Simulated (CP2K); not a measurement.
# Cr in CP2K: convergence with rel cutoff ry

Input of the first run (rel cutoff ry 20); the others differ in this setting and in those tied to it:

The input cr_converge.inp:

```
&GLOBAL
  PROJECT cr_converge
  RUN_TYPE ENERGY_FORCE
  PRINT_LEVEL LOW
&END GLOBAL
&FORCE_EVAL
  METHOD QS
  STRESS_TENSOR ANALYTICAL
  &DFT
    BASIS_SET_FILE_NAME BASIS_MOLOPT
    POTENTIAL_FILE_NAME GTH_POTENTIALS
    UKS T
    MULTIPLICITY 7
    &MGRID
      CUTOFF 500
      REL_CUTOFF 20
      NGRIDS 4
    &END MGRID
    &QS
      METHOD GPW
      EPS_DEFAULT 1.0E-9
    &END QS
    &KPOINTS
      SCHEME MONKHORST-PACK 10 10 5
      GAMMA_CENTERED T
      SYMMETRY T
      SYMMETRY_BACKEND SPGLIB
    &END KPOINTS
    &SCF
      SCF_GUESS ATOMIC
      EPS_SCF 1.0E-6
      MAX_SCF 150
      ADDED_MOS 16 22
      CHOLESKY OFF
      EPS_EIGVAL 1.0E-7
      &DIAGONALIZATION ON
        ALGORITHM STANDARD
      &END DIAGONALIZATION
      &MIXING ON
        METHOD PULAY_MIXING
        ALPHA 0.4
        BETA 1.5
        NBUFFER 6
      &END MIXING
      &SMEAR ON
        METHOD FERMI_DIRAC
        ELECTRONIC_TEMPERATURE 580.23
      &END SMEAR
    &END SCF
    &XC
      &XC_FUNCTIONAL
        &GGA_X_RPBE
        &END GGA_X_RPBE
        &GGA_C_PBE
        &END GGA_C_PBE
      &END XC_FUNCTIONAL
    &END XC
    &PRINT
      &KPOINTS ON
      &END KPOINTS
      &MULLIKEN ON
      &END MULLIKEN
      &MO ON
        ENERGIES T
        OCCUPATION_NUMBERS T
        &EACH
          QS_SCF 0
        &END EACH
        ADD_LAST NUMERIC
      &END MO
    &END PRINT
  &END DFT
  &SUBSYS
    &CELL
      A 2.7206502538 0.0000000000 0.0000000000
      B -1.7534367289 2.0802397557 0.0000000000
      C 0.0000000000 0.0000000000 4.0643107400
      PERIODIC XYZ
    &END CELL
    &COORD
      SCALED
      Cr  0.8705325800 0.1294674200 0.7500000000
      Cr  0.1294674200 0.8705325800 0.2500000000
    &END COORD
    &KIND Cr
      BASIS_SET DZVP-MOLOPT-SR-GTH-q14
      POTENTIAL GTH-PBE-q14
      MAGNETIZATION 3.0
    &END KIND
    &PRINT
      &ATOMIC_COORDINATES ON
      &END ATOMIC_COORDINATES
      &CELL ON
      &END CELL
    &END PRINT
  &END SUBSYS
  &PRINT
    &FORCES ON
    &END FORCES
    &STRESS_TENSOR ON
    &END STRESS_TENSOR
  &END PRINT
&END FORCE_EVAL
```

Potentials or basis: GTH_POTENTIALS Cr GTH-PBE-q14; DZVP-MOLOPT-SR-GTH basis.

Launch:

```sh
$ OMP_NUM_THREADS=1 cp2k.psmp -i cr_converge.inp -o cr_converge.out
```

This isn't the form of Cr at room conditions, which is bcc.

Hardware: 1 thread of Intel(R) Xeon(R) Platinum 8488C (Sapphire Rapids) (shared host).

```
rel cutoff ry  energy less the tightest run, at zero smearing (meV/atom)  pressure (GPa)  largest force (eV/Å)  SCF cycles  CPU time (s)  peak memory (GiB)
           20                                                       4.23           12.62                 0.153          15            94                0.4
           30                                                       0.57           12.78                 0.156          15           100                0.4
           40                                                       0.01           12.82                 0.156          15           110                0.4
           50                                                       0.00           12.82                 0.156          15           120               0.41
           60                                                       0.00           12.82                 0.156          15           130                0.4
           80                                                       0.00           12.82                 0.156          15           140                0.4
          100                                                       0.00           12.82                 0.156          15           200                0.4
```

Against the tightest run, the energy stays within 1 meV/atom from 30 on; the pressure stays within 0.1 GPa from 30 on; the largest force stays within 0.005 eV/Å from 20 on. The tightest run that finished is the yardstick and may itself not be fully converged.

Caveat, for the tightest run too: the starting moments collapsed, and a magnetic state may lie lower; the potentials were made for another functional, which shifts forces and pressure; the basis of atomic orbitals isn't converged, which shifts pressures, moduli and gaps.
